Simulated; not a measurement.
## InGaAs2: strain energy, fitted

InGaAs2, P-4m2, a = 4.153 Å, c = 5.922 Å. The structure is a Materials Project entry; whether it is the stable form wasn't checked. The program: r2SCAN, PAW, 500 eV, Γ-centred 8×8×6 mesh on 4 atoms, Gaussian smearing 0.01 eV; no spin polarisation. Series: uniaxial strain along c, with a, b and atoms relaxed; x is the strain in per cent. y is the free energy over the unstrained cell, V0 = 25.540 Å³/atom.

| x (%) | y (meV/atom) |
| --- | --- |
| -3.0 | 4.67 |
| -2.0 | 2.09 |
| -1.0 | 0.53 |
| 0.0 | 0.00 |
| 1.0 | 0.55 |
| 2.0 | 2.19 |
| 3.0 | ? |

Q: Fit y = c2 x² + c3 x³ to the other rows, turn c2 into a modulus, and predict the missing energy.

A: Least squares on the rows shown. y = 0.5360 x² + 0.005784 x³. In eV per unit strain² c2 is 5.360; this is Young's modulus along the axis (E = ½ Y V0 ε²): 2 × 5.360 × 160.2 / (25.540) = 67 GPa. At x = 3.0 the fit asked for gives 4.98 meV/atom. The run gave 4.96 meV/atom, so the fit is 0.02 meV/atom too high, a small miss on the scale of the series.

Run times: 14 of the runs behind this (inputs of 4 atoms) needed 36 s to 2.9 min of wall time each (median 57 s), on one thread of Intel Xeon Platinum 8375C (Ice Lake). The hosts were shared with other jobs. The program was a development build.
